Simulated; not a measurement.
**Cu3Pd under changes of volume**

One of the cells (12.503 Å³/atom); the others are scaled copies at fixed shape and fractional positions:

```
CELL_PARAMETERS angstrom
3.69700 0.00000 0.00000
0.00000 3.69700 0.00000
0.00000 0.00000 3.65900
ATOMIC_POSITIONS crystal
Pd 0.00000 0.00000 0.00000
Cu 0.50000 0.50000 0.00000
Cu 0.50000 0.00000 0.50000
Cu 0.00000 0.50000 0.50000
```

```yaml
Program: an electronic-structure code
Functional: LDA
Potentials_or_basis: built-in PAW
Cutoff: "420 eV (not typed: the program's choice for these potentials)"
k_mesh: 7 × 7 × 7
Occupations: fermi-dirac, width 0.05 eV
Spin: no spin polarisation
```

```tsv
volume (Å³/atom)	energy over the lowest point (meV/atom)	pressure (GPa)
11.752	0.00	0.7
12.003	2.12	-3.3
12.253	10.14	-6.8
12.503	23.33	-9.9
12.753	41.07	-12.7
13.003	?	?
13.253	88.00	-17.1
```

**Question.** What does the run at 13.003 Å³/atom give?

**Answer.** Energy over the lowest point 62.79 meV/atom; pressure -15.1 GPa.

Worked out: A Birch-Murnaghan fit of order 3 (a polynomial in V^(-2/3)) to the other rows has its minimum at 11.79 Å³/atom with B0 = V·E''(V) = 198 GPa and B' = 5.1 at fixed shape and positions, which overstates the stiffness. It gives 62.79 meV/atom at 13.003 Å³/atom, against the run's 62.79, and -dE/dV = -15.1 GPa, against -15.1.

Energies are extrapolated to zero smearing.

Caveats: the PAW data sets come from PBE, with cores solved anew for the run's functional, which leaves a small shift of forces and pressure.

Cost: 7 timed runs behind this (LDA single point; inputs of 4 atoms) took 3.1 to 4.5 s of wall time each (median 3.2 s), on 2 threads of Arm Neoverse V1. Launch command: `dft run input.yaml --threads 2 --pin off --max-ram 5632MiB --backend cpu --events-out ev --progress --plain --runs-dir out`. The hosts were shared, and the program was a development build.
